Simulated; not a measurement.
**Sensitivity of the gradients in SiP₂O₇ to the input**

Cell: a structure deposited in the COD, its atoms then relaxed with PBE in this cell.

Space group P6_3/m (No. 176); a = 4.7158, c = 11.9170 Å, γ = 120.00°.

```csv
site,Wyckoff,site symmetry,x,y,z
Si,2b,-3..,0.0000,0.0000,0.0000
P,4f,3..,0.6667,0.3333,0.3808
O7,12i,1,0.9450,0.2735,0.0868
O13,2d,-6..,0.6667,0.3333,0.2500
```

One atom of each set is listed.

Reference run. Computed with an electronic-structure code: DFT, PBE, plane waves and PAW, scalar-relativistic, 420 eV cutoff, Γ-centred 6×6×2 k-points, Fermi–Dirac smearing 0.02 eV.

(1) The input is changed as follows: `crystal.symmetry`: not typed → {detect: false}. What happens to V_zz (10²¹ V/m²) and η?

Answers

(1) 

| site | V_zz reference | η reference | V_zz changed | η changed |
| --- | --- | --- | --- | --- |
| Si | 0.23 | 0.00 | 0.23 | 0.00 |
| P | 4.11 | 0.00 | 4.11 | 0.00 |
| O7 | 12.11 | 0.30 | 12.11 | 0.30 |
| O13 | 15.91 | 0.00 | 15.91 | 0.00 |

All printed values agree. Without symmetry the run does more work for the same result.

On the reference run: At this cell the PBE pressure is 5 GPa (principal stresses up to 8 GPa in size), so with PBE the cell would grow if it were relaxed. The database positions were far from equilibrium, so the relaxed structure may not be the compound's real one.

Time and hardware: of two timed runs behind this (inputs of 20 atoms), the shorter took 29 s of wall time and the longer 50 s, on 4 threads of Intel Xeon Platinum 8259CL (Skylake/Cascade Lake). Launch command: `dft run input.yaml --threads 4 --pin off --max-ram 8192MiB --backend cpu --events-out ev --progress --plain --runs-dir out`. The hosts were shared, so the times are rough. The program was a development build.
